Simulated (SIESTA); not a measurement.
Runs of SIESTA 5.4.2 on TiAu. Symmetry: Pm-3m, No. 221, cubic system. The conventional cell has a = 3.254 Å, b = 3.254 Å, c = 3.254 Å, α = 90.00°, β = 90.00°, γ = 90.00°. Au (site symmetry m-3m) is surrounded by 8 Ti at 2.82 Å. Around Ti (site symmetry m-3m) lie 8 Au at 2.82 Å. Measurements of this composition are mostly on another form, of space group No. 51.

| level | potentials or basis | gap on the mesh (eV) | pressure (GPa) | relaxed volume (Å³/atom) |
| --- | --- | --- | --- | --- |
| PBEsol | PseudoDojo 0.4 standard (PBEsol files), DZP (energy shift 0.003 Ry; two zetas on semicore shells) | none | 0.0 | (a) |
| RPBE | PseudoDojo 0.4 standard (PBE files), DZP (energy shift 0.003 Ry; two zetas on semicore shells) | none | 0.1 | (b) |
| WC | PseudoDojo 0.4 standard (PBEsol files), DZP (energy shift 0.003 Ry; two zetas on semicore shells) | none | 0.1 | 16.79 |
| revPBE | PseudoDojo 0.4 standard (PBE files), DZP (energy shift 0.003 Ry; two zetas on semicore shells) | none | 0.0 | 17.75 |
| PBE | PseudoDojo 0.4 standard (PBE files), DZP (energy shift 0.003 Ry; two zetas on semicore shells) | none | 0.1 | 17.41 |
| LDA | PseudoDojo 0.4 standard (LDA files), DZP (energy shift 0.003 Ry; two zetas on semicore shells) | none | 0.0 | 16.28 |
| AM05 | PseudoDojo 0.4 standard (PBEsol files), DZP (energy shift 0.003 Ry; two zetas on semicore shells) | none | 0.0 | 16.71 |
| PW91 | PseudoDojo 0.4 standard (PBE files), DZP (energy shift 0.003 Ry; two zetas on semicore shells) | none | 0.1 | 17.40 |

Alike in all rows: task relaxation of cell and atoms; no spin polarisation; cell relaxed; k mesh 6 × 6 × 6; smearing fermi-dirac 0.05 eV; grid cutoff 800 Ry; energy shift 0.003 Ry.

Task: Fill in the values left out.

Result: (a) 16.73; (b) 17.86.

Caveats: short orbitals over semicore shells can move pressures by several GPa; the basis of atomic orbitals isn't converged, which shifts pressures, moduli and gaps; the potentials were made for another functional, which shifts forces and pressure (some runs).

A k mesh can miss the band edges, and the runs leave out spin-orbit coupling on Au.

A gap of «none» marks a metal or a gap under the smearing width.

Time and hardware: 8 timed runs behind this (inputs of 2 atoms) took 3 to 3.9 min of wall time each (median 3.4 min), on one thread of Intel Xeon Platinum 8375C (Ice Lake). Of these: PW91 cell relaxation, 3 min; RPBE cell relaxation, 3 min; PBE cell relaxation, 3.1 min; LDA cell relaxation, 3.7 min; PBEsol cell relaxation, 3.8 min; AM05 cell relaxation, 3.9 min. Each time covers all that its run computed. The hosts were shared, so the times are rough.
